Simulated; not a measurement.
## Na$_{3}$N at several levels of theory

One geometry, relaxed with PBE, and single points on it; plane waves with PAW potentials, scalar-relativistic unless the row names spin-orbit coupling. No spin polarisation. Meshes are on the primitive cell of 4 atoms. Gaps are the least over mesh and band path; pressure is positive in compression. Smearing is Gaussian, 0.10 eV.

```
CELL_PARAMETERS angstrom
4.74252 0.00000 0.00000
0.00000 4.74252 0.00000
0.00000 0.00000 4.74252
ATOMIC_POSITIONS crystal
Na 0.50000 0.00000 0.00000
Na 0.00000 0.50000 0.00000
Na 0.00000 0.00000 0.50000
N 0.00000 0.00000 0.00000
```

| level | cutoff (eV) | k mesh | gap (eV) | pressure (GPa) | rough cost with bands (core-min) |
| --- | --- | --- | --- | --- | --- |
| PBE | 420 | 10×10×10 | 0 | 0.0 | 0.8 |

What do r2SCAN, PBEsol give on the same cell?

```json
{"level": "r2SCAN", "cutoff (eV)": "500", "k mesh": "10×10×10", "gap (eV)": "0", "pressure (GPa)": "-0.5", "rough cost with bands (core-min)": "1.4"}
{"level": "PBEsol", "cutoff (eV)": "420", "k mesh": "10×10×10", "gap (eV)": "0", "pressure (GPa)": "-0.6", "rough cost with bands (core-min)": "0.9"}
```

Hardware for the timed runs behind this: one thread of Arm Neoverse V1. The hosts were shared with other jobs. The program was a development build.
